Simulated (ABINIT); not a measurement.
The system is TiPd.

```
Pd Ti
1.0
     3.18000    0.00000    0.00000
     0.00000    3.18000    0.00000
     0.00000    0.00000    3.18000
Pd Ti
1 1
Direct
  0.00000 0.00000 0.00000
  0.50000 0.50000 0.50000
```

Base run:

```yaml
Program: ABINIT 10.8.3 (patched build)
Functional: PBEsol
Potentials_or_basis: JTH PAW PBE v2.0
Cutoff: 626 eV
k_mesh: 10 × 10 × 10
Occupations: fermi-dirac, width 0.05 eV
Spin: no spin polarisation
```

Its results: band gap on the k mesh none (metal or under the smearing width); pressure -6.6 GPa.

Question: After a change of settings the same cell gave: band gap on the k mesh none (metal or under the smearing width); pressure -5.8 GPa. Which change was it?
A. functional from PBEsol to r2SCAN; cutoff from 626 eV to 762 eV; fine-grid cutoff from 1224.51 eV to 1360.57 eV
B. k mesh from 10 × 10 × 10 to 5 × 5 × 5
C. functional from PBEsol to BP86; k mesh from 10 × 10 × 10 to 8 × 8 × 8
D. functional from PBEsol to RPBE; k mesh from 10 × 10 × 10 to 8 × 8 × 8

Answer: B.

Caveats: some runs use coarse meshes; the PAW data sets were made with another functional, which shifts forces and pressure a little.

Wall time of the runs with 2 atoms in the input: PBEsol single point (2 runs), 45 s to 2.1 min each; BP86 band structure, 2.2 min; RPBE band structure, 2.3 min; r2SCAN single point, 8.7 min. They ran on one thread of Arm Neoverse N1. Each time covers all that its run computed. The hosts were shared with other jobs, which can slow a run.
